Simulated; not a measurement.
**MgSe under changes of volume**

One of the cells (20.246 Å³/atom); the others are scaled copies at fixed shape and fractional positions:

```
Se Mg
1.0
     0.00000    2.72550    2.72550
     2.72550    0.00000    2.72550
     2.72550    2.72550    0.00000
Se Mg
1 1
Direct
  0.50000 0.50000 0.50000
  0.00000 0.00000 0.00000
```

* Program: an electronic-structure code
* Functional: PBEsol
* Potentials or basis: all-electron LAPW, scalar-relativistic
* Cutoff: 210 eV (chosen from the basis error)
* Basis error allowed: 0.0005 eV/atom
* k mesh: 8 × 8 × 8
* Occupations: fermi-dirac, width 0.05 eV
* Spin: no spin polarisation

```tsv
volume (Å³/atom)	energy over the lowest point (meV/atom)	pressure (GPa)	gap on the mesh (eV)
19.031	15.87	4.5	1.87
19.436	6.70	2.8	1.84
19.841	1.54	1.3	1.81
20.246	0.00	-0.1	1.77
20.651	1.73	-1.3	1.74
21.056	6.40	-2.4	1.71
21.461	?	?	?
```

Q: What does the run at 21.461 Å³/atom give?

A: Energy over the lowest point 13.74 meV/atom; pressure -3.4 GPa; gap on the mesh 1.68 eV.

Worked out: A Birch-Murnaghan fit of order 3 (a polynomial in V^(-2/3)) to the other rows has its minimum at 20.23 Å³/atom with B0 = V·E''(V) = 65 GPa and B' = 4.1. It gives 13.73 meV/atom at 21.461 Å³/atom, against the run's 13.74, and -dE/dV = -3.4 GPa, against -3.4. A straight line through the other rows of the gap, of slope -1.61 eV per unit of ln V, extrapolates to 1.68 eV, against the run's 1.68.

Energies are extrapolated to zero smearing.

A mesh can miss the band edges. Spin-orbit coupling on Se is left out.

Cost: 7 timed runs behind this (PBEsol single point; inputs of 2 atoms) took 2.5 to 3 s of wall time each (median 2.6 s), on one thread of Intel Xeon 6975P-C (Granite Rapids). Launch command: `dft run input.yaml --threads 1 --pin off --max-ram 3072MiB --backend cpu --events-out ev --progress --plain --runs-dir out`. The hosts were shared, so the times are rough. The program was a development build.
